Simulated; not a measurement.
SiRu: course of a relaxation

Computed with DFT PBEsol, scalar-relativistic, plane waves, PAW. Run with 420 eV cutoff, 14×14×14 k-mesh, Gaussian smearing of 0.10 eV, no spin polarisation.

What was changed in AlRu: Al → Si on all its sites, cell and atoms relaxed.

Command:

```bash
dft run input.yaml --threads 1 --pin off --max-ram 2560MiB --backend cpu --events-out ev --progress --plain --runs-dir out
```

Input:

```yaml
crystal:
  lattice:
    - [2.9009624284, 0.0, 0.0]
    - [0.0, 2.9009624284, 0.0]
    - [0.0, 0.0, 2.9009624284]
  atoms:
    - { symbol: Si, position: [0.0, 0.0, 0.0] }
    - { symbol: Ru, position: [0.5, 0.5, 0.5] }
basis:
  ecutwfc: 420
kpoints:
  mp_grid: { grid: [14, 14, 14] }
hamiltonian:
  xc: pbesol
scf:
  occupations: { method: gaussian, width: 0.1 }
output:
  forces: true
  stress: true
  eigenvalues: true
relax:
  adjacent_minimum: "off"
  f_tol: 0.01
  max_steps: 60
  cell: { stress_tol: 0.1 }
```

F is the free energy. Steps run on the plane waves of an earlier cell, but the last one, and at times one on the way, on a freshly chosen basis, so a repeated geometry can differ a little in energy.

Steps:

```json
{"step": "1", "F − F(1) (eV)": "0.0000", "largest force component (eV/Å)": "0.000", "V (Å³/atom)": "12.207", "P (GPa)": "2.49"}
{"step": "2", "F − F(1) (eV)": "-0.0016", "largest force component (eV/Å)": "0.000", "V (Å³/atom)": "12.329", "P (GPa)": "-0.31"}
{"step": "3", "F − F(1) (eV)": "-0.0016", "largest force component (eV/Å)": "0.000", "V (Å³/atom)": "12.315", "P (GPa)": "0.00"}
{"step": "4", "F − F(1) (eV)": "-0.0017", "largest force component (eV/Å)": "0.000", "V (Å³/atom)": "12.315", "P (GPa)": "0.00"}
```

Relaxed structure:

```cif
data_structure
_symmetry_space_group_name_H-M 'P 1'
_symmetry_Int_Tables_number 1
_cell_length_a 2.9095
_cell_length_b 2.9095
_cell_length_c 2.9095
_cell_angle_alpha 90.000
_cell_angle_beta 90.000
_cell_angle_gamma 90.000
_cell_volume 24.63
loop_
_atom_site_label
_atom_site_type_symbol
_atom_site_fract_x
_atom_site_fract_y
_atom_site_fract_z
_atom_site_occupancy
Si1 Si 0.00000 0.00000 0.00000 1
Ru1 Ru 0.50000 0.50000 0.50000 1
```

The structure is cubic, space group Pm-3m (No. 221). Conventional cell: a = 2.910 Å, b = 2.910 Å, c = 2.910 Å, α = 90.00°, β = 90.00°, γ = 90.00°. Around Si (site symmetry m-3m) lie 8 Ru at 2.52 Å. Around Ru (site symmetry m-3m) lie 8 Si at 2.52 Å.

The run converged. The run took 6.2 s on 1 thread of Oxide Virtual Turin-like Processor (Zen 5), on a shared host, peak memory 0.39 GiB.